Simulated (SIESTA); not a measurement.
A run of SIESTA 5.4.2 is set up as follows.

Contents of TaCu2N2.fdf:

```
SystemName                      TaCu2N2
SystemLabel                     TaCu2N2
NumberOfSpecies                 3
NumberOfAtoms                   5
%block ChemicalSpeciesLabel
  1  29 Cu
  2   7 N
  3  73 Ta
%endblock ChemicalSpeciesLabel
%include structure.fdf

%block kgrid.MonkhorstPack
   10   0   0  0.0
    0  10   0  0.0
    0   0   1  0.0
%endblock kgrid.MonkhorstPack
XC.Functional                   GGA
XC.Authors                      PBE
PAO.BasisSize                   DZP
PAO.EnergyShift                 0.003 Ry
Mesh.Cutoff                     800 Ry
OccupationFunction              FD
ElectronicTemperature           0.05 eV
Slab.DipoleCorrection           vacuum
MaxSCFIterations                120
SCF.MustConverge                false
SCF.Mixer.Method                Pulay
SCF.Mixer.Weight                0.25
SCF.Mixer.History               8
SCF.DM.Tolerance                5.0e-05
SCF.H.Tolerance                 1.0e-03 eV
WriteForces                     true
Charge.Mulliken                 end
Charge.Hirshfeld                end
Charge.Voronoi                  end
SaveRho                         true
SaveElectrostaticPotential      true
%block PAO.Basis
  Cu 5
  n=3 0 2
    2.350 0.000
  n=4 0 2
    6.510 0.000
  n=3 1 2
    2.630 0.000
  n=4 1 1
    6.510
  n=3 2 2
    4.308 0.000
  Ta 6
  n=5 0 2
    3.138 0.000
  n=6 0 2
    6.996 0.000
  n=5 1 2
    3.782 0.000
  n=6 1 1
    6.996
  n=5 2 2
    6.955 0.000
  n=4 3 2
    3.483 0.000
%endblock PAO.Basis
```

structure.fdf

```
LatticeConstant                 1.0 Ang
%block LatticeVectors
     3.1360018766     0.0000000000     0.0000000000
    -1.5680009383     2.7158572914     0.0000000000
     0.0000000000     0.0000000000    20.8126700000
%endblock LatticeVectors
AtomicCoordinatesFormat         Fractional
%block AtomicCoordinatesAndAtomicSpecies
     0.6666666667     0.3333333333     0.3603574169  1  Cu
     0.6666666667     0.3333333333     0.4600622212  2  N
     0.0000000000     0.0000000000     0.5000000000  3  Ta
     0.3333333333     0.6666666667     0.5399377788  2  N
     0.3333333333     0.6666666667     0.6396425831  1  Cu
%endblock AtomicCoordinatesAndAtomicSpecies
```

Potentials or basis: SG15 1.2 (PBE files) or PseudoDojo by element, DZP (energy shift 0.003 Ry; two zetas on semicore shells).

Launch:

```console
$ siesta < TaCu2N2.fdf > TaCu2N2.out 2>&1
```

(1) Estimate the work function.

(2) Estimate the Hirshfeld charges.

(3) Estimate the Voronoi charges.

Results:

(1) 3.95 eV.

(2) Cu +0.19; N -0.46; Ta +0.54 e.

(3) Cu +0.17; N -0.57; Ta +0.79 e.

Caveat: the run has no spin polarisation.

The PBE single point behind this (5 atoms in its input) took 1.9 min of wall time on one thread of Arm Neoverse V1. The host was shared with other jobs, which can slow a run.
